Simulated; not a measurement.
Write the native input for the program that does the following.

```yaml
Task: single point
Functional: PBE
Potentials_or_basis: all-electron LAPW, scalar-relativistic
Cutoff: 858 eV (chosen from the basis error)
Basis_error_allowed: 0.001 eV/atom
k_mesh: 7 × 7 × 7
Occupations: fermi-dirac, width 0.05 eV
Spin: no spin polarisation
```

The system is CSO.

```
CELL_PARAMETERS angstrom
3.29399 1.90179 2.02352
-3.29399 1.90179 2.02352
0.00000 -3.80357 2.02352
ATOMIC_POSITIONS crystal
S 0.54100 0.54100 0.54100
O 0.99149 0.99149 0.99149
C 0.79770 0.79770 0.79770
```

The cell comes from a database or a generator and needn't be the stable form of this composition.

The input as run:

input.yaml

```yaml
crystal:
  lattice:
    - [3.2939890256, 1.9017854506, 2.0235195782]
    - [-3.2939890256, 1.9017854506, 2.0235195782]
    - [0.0, -3.8035709013, 2.0235195782]
  atoms:
    - { symbol: S, position: [0.541004, 0.541004, 0.541004] }
    - { symbol: O, position: [0.991493, 0.991493, 0.991493] }
    - { symbol: C, position: [0.797703, 0.797703, 0.797703] }
kpoints:
  mp_grid: { grid: [7, 7, 7] }
scf:
  occupations: { method: fermi_dirac, width: 0.05 }
hamiltonian:
  xc: pbe
  pseudopotentials: { kind: all_electron, lapw: { basis_error: 0.001 } }
output:
  forces: true
  stress: true
  eigenvalues: true
  populations: true
```

Potentials or basis: all-electron LAPW, scalar-relativistic.

The run is started by

```sh
$ dft run input.yaml --threads 2 --pin off --max-ram 5120MiB --backend cpu --events-out ev --progress --plain --runs-dir out
```

It gave:

* Pressure: 0.0 GPa
* Largest force: 0.932 eV/Å
* Band gap on the k mesh: 4.92 eV, indirect (least direct gap 5.05 eV)

Caveat: an odd mesh through Γ misses points on the zone boundary, where band edges often lie.

It took 46 s on 2 threads of Intel(R) Xeon(R) 6975P-C (Granite Rapids), with other jobs on the host, peak memory 2.3 GiB.
